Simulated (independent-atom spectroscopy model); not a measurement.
K₂NbCuS₄: neutron scattering length density

Material: K₂NbCuS₄, density 2.843 g/cm³ (from a cell in the Crystallography Open Database). Calculated from tabulated bound coherent scattering lengths (real part) and cross sections, with absorption scaled as 1/v; nuclear scattering only.

Input settings:

```yaml
task: "neutron"
elements: ["K", "Nb", "Cu", "S"]
counts: [2, 1, 1, 4]
density: 2.843   # g/cm^3
wavelength: 1.0   # A
hydrogen: "none present"
```

Wavelength 1 Å.

| Item | Value |
| --- | --- |
| Scattering length density | 1.58 × 10⁻⁶ Å⁻² |
| Critical q | 0.00891 Å⁻¹ |
| Absorption coefficient | 0.0295 cm⁻¹ |
| Incoherent coefficient | 0.00529 cm⁻¹ |
| N × coherent cross section (no crystal structure) | 0.100 cm⁻¹ |
| 1/e length, absorption and incoherent | 287 mm |
| X-ray scattering length density at Cu Kα (rₑNΣf₁, Henke) | 22.9 × 10⁻⁶ Å⁻² |
